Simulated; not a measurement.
# Settings and field gradients in PbSeO₄

Cell: an entry of the Crystallography Open Database (COD), atoms as given.

```cif
data_PbSeO4
_symmetry_space_group_name_H-M 'P2_1/c'
_symmetry_Int_Tables_number 14
_cell_length_a 6.9540
_cell_length_b 7.4070
_cell_length_c 8.7703
_cell_angle_alpha 90.000
_cell_angle_beta 127.406
_cell_angle_gamma 90.000
loop_
_atom_site_label
_atom_site_type_symbol
_atom_site_symmetry_multiplicity
_atom_site_Wyckoff_symbol
_atom_site_fract_x
_atom_site_fract_y
_atom_site_fract_z
Pb Pb 4 e 0.1859 0.1493 0.7840
Se Se 4 e 0.6860 0.1636 0.8041
O9 O 4 e 0.8093 0.0057 0.7603
O13 O 4 e 0.8662 0.3396 0.8804
O17 O 4 e 0.6599 0.1102 0.9748
O21 O 4 e 0.4075 0.2083 0.6194
```

One atom of each set is listed.

Reference run. The numbers come from a DFT calculation (PBE, plane waves and PAW, scalar-relativistic, 420 eV cutoff, Γ-centred 5×4×4 k-points, Fermi–Dirac smearing 0.02 eV).

It gives V_zz (10²¹ V/m²) O9 16.50 (η 0.14), Pb 4.79 (η 0.40), Se 1.80 (η 0.66), among others. Each of these runs changes the input as listed (caps on SCF iterations aside):

A. magnetization: not typed → {spin_polarized: true}; kpoints.mp_grid.grid: [5, 4, 4] → [6, 5, 5]; total_charge: not typed → 1
B. kpoints.mp_grid.grid: [5, 4, 4] → [1, 1, 1]

(1) Which of these changes matter for the gradients?

Answers

(1) 

```csv
run,O9 V_zz (η),Pb V_zz (η),Se V_zz (η),"largest change of a gradient tensor, all atoms",note
A,16.16 (0.18),4.99 (0.38),1.78 (0.77),1.21,converged; cell charge +1 on a uniform background; no gap left
B,17.21 (0.12),5.24 (0.25),-2.89 (0.36),2.92,converged; mesh coarser than the reference's; on Se the largest value lies along another axis
```

Run B moves them most, on Pb (V_zz from 4.79 to 5.24); against its own size the tensor moves most on Se among sites above 0.3 (by 1.61, V_zz from 1.80 to -2.89). Run B holds the Γ point alone as its k-mesh, so its numbers aren't properties of the crystal.

Run A changes magnetization, kpoints.mp_grid.grid, total_charge together, so the table can't tell their shares apart.

On the reference run: The calculated pressure of 7 GPa (PBE) comes partly from the unrelaxed atoms: it is 3.4 GPa once they are relaxed in the same cell. The largest force is 1.3 eV/Å, so the atoms aren't at the calculated equilibrium and relaxing them would move these values. Spin–orbit coupling is left out, which by the program's warning shifts gradients at and beside heavy atoms such as Pb by some per cent, and by up to a factor of two.

Run times: 4 timed runs behind this (inputs of 24 atoms) needed 3.1 s to 2.8 min of wall time each, on 4 threads of Arm Neoverse V2. Launch command: `dft run input.yaml --threads 4 --pin off --max-ram 8192MiB --backend cpu --events-out ev --progress --plain --runs-dir out`. The hosts were shared with other jobs. The program was a development build.
